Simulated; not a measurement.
Wanted: the native input for a run.

```yaml
Task: single point
Functional: PBE
Potentials_or_basis: built-in PAW
Cutoff: "420 eV (not typed: the program's choice for these potentials)"
k_mesh: 3 × 3 × 5
Occupations: fermi-dirac, width 0.05 eV
Spin: no spin polarisation
```

The system is WO3.

```xyz
12
Lattice="7.2980 -0.1460 0.0000 -3.7754 6.3932 0.0000 0.0000 0.0000 3.8990" Properties=species:S:1:pos:R:3 pbc="T T T"
W    -1.8877    3.1966    0.0000
W     1.7613    3.1236    0.0000
W     3.6490   -0.0730    0.0000
O     2.2940    1.2935    0.0000
O    -1.4278    5.0069    0.0000
O     3.5762    3.5675    0.0000
O     1.2286    4.9538    0.0000
O     4.9504    1.2403    0.0000
O    -0.0536    2.6798    0.0000
O    -1.8877    3.1966    1.9495
O     1.7613    3.1236    1.9495
O     3.6490   -0.0730    1.9495
```

The cell isn't the ideal one: strained by -4 %.

These files were run (other wordings do the same):

input.yaml

```yaml
crystal:
  lattice:
    - [7.298, -0.14596, 0.0]
    - [-3.7754050679, 6.3932333968, 0.0]
    - [0.0, 0.0, 3.899]
  atoms:
    - { symbol: W, position: [0.0, 0.5, 0.0] }
    - { symbol: W, position: [0.5, 0.5, 0.0] }
    - { symbol: W, position: [0.5, 0.0, 0.0] }
    - { symbol: O, position: [0.424, 0.212, 0.0] }
    - { symbol: O, position: [0.212, 0.788, 0.0] }
    - { symbol: O, position: [0.788, 0.576, 0.0] }
    - { symbol: O, position: [0.576, 0.788, 0.0] }
    - { symbol: O, position: [0.788, 0.212, 0.0] }
    - { symbol: O, position: [0.212, 0.424, 0.0] }
    - { symbol: O, position: [0.0, 0.5, 0.5] }
    - { symbol: O, position: [0.5, 0.5, 0.5] }
    - { symbol: O, position: [0.5, 0.0, 0.5] }
hamiltonian:
  xc: pbe
  pseudopotentials: { kind: paw }
kpoints:
  mp_grid: { grid: [3, 3, 5] }
scf:
  occupations: { method: fermi_dirac, width: 0.05 }
output:
  forces: true
  stress: true
  eigenvalues: true
```

Potentials or basis: built-in PAW.

The run is started by

```bash
$ dft run input.yaml --threads 4 --pin off --max-ram 11264MiB --backend cpu --events-out ev --progress --plain --runs-dir out
```

It gave:

```
Pressure               : 3.6 GPa
Largest force          : 0.969 eV/Å
Band gap on the k mesh : 0.59 eV, indirect (least direct gap 1.42 eV)
```

Caveat: odd divisions of the mesh miss points on the zone boundary, where band edges often lie, so the gap on the mesh can be too wide; the pressure holds a Pulay correction of +0.6 GPa for the finite cutoff; spin-orbit coupling is left out, which moves the levels of the heavy elements.

It took 3.5 s on 4 threads of Arm Neoverse V1, with other jobs on the host, peak memory 0.59 GiB.
